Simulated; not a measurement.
TiRh, one cell by several methods

```
CELL_PARAMETERS angstrom
2.97931 0.00000 0.00000
0.00000 2.97931 0.00000
0.00000 0.00000 3.45586
ATOMIC_POSITIONS crystal
Ti 0.50000 0.50000 0.50000
Rh 0.00000 0.00000 0.00000
```

Atom numbers follow the list: Ti1, Rh2.

Conventional cell: a = 2.979 Å, b = 2.979 Å, c = 3.456 Å, α = 90.00°, β = 90.00°, γ = 90.00°. Around Ti (atom 1) lie 8 Rh at 2.72 Å and 4 Ti at 2.98 Å. Around Rh (atom 2) lie 8 Ti at 2.72 Å and 4 Rh at 2.98 Å.

The cell is the one relaxed in the Materials Project (mp-2583), not relaxed further here; entries there can be hypothetical. The listed cell was then made from it by scaling, straining or moving an atom.

Spin polarisation is left out, and whether a magnetic state lies lower isn't shown here.

Methods: DFT, r2SCAN, PAW with the program's default frozen-core files, scalar-relativistic; DFT, r2SCAN, all-electron PAW with datasets made for the crystal, scalar-relativistic; DFT, r2SCAN, all-electron LAPW, scalar-relativistic.

For PAW: a Γ-centred 14×14×12 k mesh, Fermi–Dirac smearing of 0.05 eV, cutoff 500 eV, no spin polarisation; the PAW files were made with PBE, and the program remakes their frozen cores for this functional. The crystal-made all-electron datasets (AE datasets) take a cutoff of 260 eV at this cell. LAPW targets a basis error of 0.25 meV/atom. The runs share mesh, smearing and spin set-up. Plane-wave (PAW) pressures include the program's estimate of the Pulay term.

Stress and pressure are positive in compression.

The change that made this cell: volume scaled by 1.04.

Spin–orbit coupling is left out, which moves gradients at and beside heavy atoms by some per cent and at worst by a factor of two.

In a metal, gradients converge slowly with the k mesh: the values move by tens of per cent from one mesh to another, at times in sign, so only the comparison on one mesh counts.

```
                             quantity    PAW  AE datasets   LAPW
                       pressure (GPa)  -7.75        -7.77  -7.74
                      stress xx (GPa)  -7.41        -7.43  -7.40
                      stress zz (GPa)  -8.42        -8.45  -8.43
field gradient Vzz at Rh2 (10²¹ V/m²)   2.18         2.37      –
```

PAW's pressure differs from the LAPW value by about 0.01 GPa or less.

Run times: 3 timed runs behind this (inputs of 2 atoms) needed 22 to 93 s of wall time each, on one thread (processor not recorded). The program was a development build.
